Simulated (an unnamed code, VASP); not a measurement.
GaSb3: VASP beside the unnamed code

```xyz
4
Lattice="0.0000 3.6479 3.6479 3.6479 0.0000 3.6479 3.6479 3.6479 0.0000" Properties=species:S:1:pos:R:3 pbc="T T T"
Ga    0.0000    0.0000    0.0000
Sb    1.8239    1.8239    1.8239
Sb    5.4718    5.4718    5.4718
Sb    3.6479    3.6479    3.6479
```

The cell comes from a database or a generator and needn't be the stable form of this composition.

Alike in both runs: functional PBE; dispersion D3(BJ); k mesh 10 × 10 × 10; occupations gaussian, width 0.1 eV; no spin polarisation.

The unnamed code relaxed the structure, and its values are those at the end. VASP's run is a single point on that final structure, the one shown.

|  | VASP | unnamed code |
| --- | --- | --- |
| version | VASP 6.6.1 | unnamed code |
| potentials or method | VASP PAW PBE potentials, release 64 (Ga_d, Sb) | scalar-relativistic, plane waves, PAW |
| plane-wave cutoff (eV) | 520 | 420 |
| valence electrons in the cell | 28 | 58 |

```tsv
	VASP	unnamed code	unnamed code less VASP
gap on the k mesh at the Fermi level (eV)	none	none	-
pressure (GPa)	-0.1	0.0	+0.07
```

A gap of «none» marks a metal or a gap that the smearing closes. The two sets of potentials don't hold the same shells in valence.

Caveats: pairwise dispersion overbinds metals, which lowers pressure and volume. The runs have no spin-orbit coupling, so splittings on Sb are missing.

Cost of the runs:

|  | VASP | unnamed code |
| --- | --- | --- |
| wall time | not given | 26 s |
| run on | 1 core | 2 threads |
| processor | Intel Xeon 6975P-C (Granite Rapids) | Arm Neoverse V1 |
| launch command | `mpirun -np 1 vasp_std > vasp.out` | `dft run input.yaml --threads 2 --pin off --max-ram 5120MiB --backend cpu --events-out ev --progress --plain --runs-dir out` |

Each run was timed once on a shared host, so it is rough. The unnamed code's time covers its whole relaxation, of 5 steps. The unnamed code was a development build.
